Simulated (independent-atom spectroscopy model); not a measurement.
## Ion backscattering of YGa₂

Material: YGa₂, density 6.005 g/cm³ (from a cell in the Crystallography Open Database). Calculated for a thin film: kinematic factor at the mean atomic weight, Rutherford cross section in the laboratory frame with L'Ecuyer screening, area = atoms × cross section. Energy loss, isotope splitting and nuclear resonances are left out, resolution is ideal, and atoms about as light as the ion give no peak.

Conditions: 1.5 MeV ⁴He ions, scattering angle 150°.

| energy (keV) | assignment | relative intensity | kinematic factor | cross section (b/sr) |
| --- | --- | --- | --- | --- |
| 1210 | Ga | 100.0 | 0.8069 | 2.51 |
| 1268 | Y | 79.1 | 0.8452 | 3.98 |

Q: How do the shares of the listed intensity compare with the atomic fractions?

A: Ga: 55.8 % of the intensity, 66.7 % of the atoms; Y: 44.2 % of the intensity, 33.3 % of the atoms. The Rutherford cross section grows roughly as Z².
